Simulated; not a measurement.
Level of theory: DFT PBE, scalar-relativistic, plane waves, PAW. Settings: cutoff 420 eV, Γ-centred meshes spaced at most about 0.3 Å⁻¹, and about 0.25 Å⁻¹ or finer for metals (2π included), Gaussian smearing. No spin polarisation.

All energies are static (0 K, no zero-point motion).

Compare these two cells of Na2Tl, each relaxed at this level.

A.

```yaml
crystal:
  lattice:
    - [-2.03248, 2.03248, 5.51409]
    - [2.03248, -2.03248, 5.51409]
    - [2.03248, 2.03248, -5.51409]
  atoms:
    - { symbol: Na, position: [0.65882, 0.65882, 0.00000] }
    - { symbol: Na, position: [0.34118, 0.34118, 0.00000] }
    - { symbol: Tl, position: [0.00000, 0.00000, 0.00000] }
```

B.

```yaml
crystal:
  lattice:
    - [5.75468, 0.00000, 0.00000]
    - [0.00000, 5.75468, 0.00000]
    - [0.00000, 0.00000, 3.31729]
  atoms:
    - { symbol: Na, position: [0.00000, 0.50000, 0.50000] }
    - { symbol: Na, position: [0.50000, 0.00000, 0.50000] }
    - { symbol: Tl, position: [0.00000, 0.00000, 0.00000] }
```

Task: Which is lower in energy, and by how much?

Result: A is lower, by 58 meV/atom. A has the MoSi2 (C11b) type, space group I4/mmm (No. 139), 30.4 Å³/atom and no gap on its mesh; B has space group P4/mmm (No. 123), 36.6 Å³/atom and no gap. Counting all near atoms (those within 1.25 times the shortest distance at each site; a plus sign parts nearer from farther groups), A has Na 14, Tl 8+6 and B has Na 6+4, Tl 10. The denser one is the lower, and pressure would at first widen the difference. In A, around Na lie 4 Tl at 3.37 Å, 5 Na at 3.50–3.51 Å, 1 Tl at 3.76 Å and 4 Na at 4.06 Å; Tl is surrounded by 8 Na at 3.37 Å, 2 Na at 3.76 Å and 4 Tl at 4.06 Å. In B, Na is surrounded by 2 Na at 3.32 Å, 4 Tl at 3.32 Å and 4 Na at 4.07 Å; Tl is surrounded by 2 Tl at 3.32 Å and 8 Na at 3.32 Å. Both come from invented guesses. The lowest form computed isn't among them: it has space group C222_1 (No. 20), 31.4 Å³/atom, is reached from a Materials Project cell and lies 22 meV/atom below the best shown.

These runs have no spin–orbit coupling, which can matter for Tl. Cells relaxed within their symmetry can be saddle points. Some structure types and database cells were kept out of the candidates from the start, so a known form may be missing.
